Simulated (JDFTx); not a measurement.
Runs of JDFTx 1.7.0 (patched build) on SiC (Moissanite 3C). It takes space group F-43m (No. 216, cubic). Conventional cell: a = 4.358 Å, b = 4.358 Å, c = 4.358 Å, α = 90.00°, β = 90.00°, γ = 90.00°. Si (site symmetry -43m) has 4 C at 1.89 Å as nearest neighbours. C (site symmetry -43m) is surrounded by 4 Si at 1.89 Å. 

```csv
task,level,potentials or basis,cutoff (eV),local potential set to -Z/r beyond,density cutoff over wavefunction cutoff,SCF threshold on the energy,pseudo rcut,further solve for the empty bands,V0 of scaled cells (Å³/atom),B0 (GPa)
equation of state,r2SCAN,SG15-PBE-1.2 with smoothed tails,1361,6 bohr,8,1e-09 Ha,6,-,10.40,(b)
equation of state,PBEsol,PseudoDojo-SR-PBEsol-0.4.1-standard with smoothed tails,1116,6 bohr,8,1e-09 Ha,6,-,(a),221
equation of state,LDA,PseudoDojo-SR-LDA-0.4.1-standard with smoothed tails,1116,6 bohr,8,1e-09 Ha,6,-,10.12,228
equation of state,PBE,PseudoDojo-SR-PBE-0.5-standard,1116,-,4,1e-08 Ha,-,-,10.50,212
```

Alike in all rows: no spin polarisation; cell as given; k mesh 10 × 10 × 10; smearing fermi-dirac 0.05 eV.

Q: Estimate the missing entries.

A: (a) 10.34; (b) 219.

Caveats: the potentials were made for another functional, which shifts forces and pressure (some runs).

Not every run made on this cell is shown here.
